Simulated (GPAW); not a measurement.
Runs of GPAW 26.7.0 on Nb2InS4. The cell holds a slab with vacuum, 7 atoms: a = 3.339 Å, b = 3.339 Å, c = 26.876 Å, α = 90.00°, β = 90.00°, γ = 120.00°. 

| task | level | potentials or basis | cell | series job | gap on the mesh (eV) | largest force (eV/Å) | work function (eV) |
| --- | --- | --- | --- | --- | --- | --- | --- |
| single point | r2SCAN | GPAW PAW data sets (gpaw-data 1.2.1), pw | the (0 0 1) slab of NbInS2, cut from the database cell, not relaxed | - | none | (b) | (a) |
| single point | PBEsol | PAW data sets generated in the run's folder for this functional, pw | the (0 0 1) slab of NbInS2, cut from the database cell, not relaxed | - | none | 0.61 | 5.97 |
| single point | WC | PAW data sets generated in the run's folder for this functional, pw | the (0 0 1) slab of NbInS2, cut from the database cell, not relaxed | - | none | 0.57 | 5.97 |
| single point | LDA | the program's PAW data sets (release 1.2.1) made for this functional, pw | the (0 0 1) slab of NbInS2, cut from the database cell, not relaxed | - | none | 0.87 | 6.16 |
| single point | PBE | GPAW PAW data sets (gpaw-data 1.2.1), pw | the (0 0 1) slab of NbInS2, cut from the database cell, not relaxed | - | none | (d) | (c) |
| single point | RPBE | the program's PAW data sets (release 1.2.1) made for this functional, pw | the (0 0 1) slab of NbInS2, cut from the database cell, not relaxed | - | none | 0.24 | 5.84 |
| single point | vdW-DF-cx | GPAW PAW data sets (gpaw-data 1.2.1), pw | the (0 0 1) slab of NbInS2, cut from the database cell, not relaxed | - | none | 0.32 | 6.07 |
| single point | revPBE | the program's PAW data sets (release 1.2.1) made for this functional, pw | the (0 0 1) slab of NbInS2, cut from the database cell, not relaxed | - | none | 0.24 | 5.84 |
| single point | BEEF-vdW | GPAW PAW data sets (gpaw-data 1.2.1), pw | the (0 0 1) slab of NbInS2, cut from the database cell, not relaxed | - | none | 0.26 | 6.26 |

Alike in all rows: no spin polarisation; k mesh 9 × 9 × 1; cutoff (eV) 450; smearing fermi-dirac 0.05 eV.

Q: Fill in the values left out.

A: (a) 6.09; (b) 0.46; (c) 5.93; (d) 0.28.

Caveats: the PAW data sets were made with another functional, which shifts forces and pressure a little (some runs).

A k mesh can miss the band edges, and the runs leave out spin-orbit coupling on In, Nb.

A gap of «none» marks a metal or a gap under the smearing width.

Time and hardware: 9 timed runs behind this (inputs of 7 atoms) needed 85 s to 4.5 min of wall time each (median 89 s), on one thread of Arm Neoverse V2. Of these: RPBE single point, 85 s; PBE single point, 89 s; WC single point, 89 s; revPBE single point, 89 s; vdW-DF-cx single point, 90 s; r2SCAN single point, 4.5 min. This isn't a like-for-like benchmark. The hosts were shared, so the times are rough.
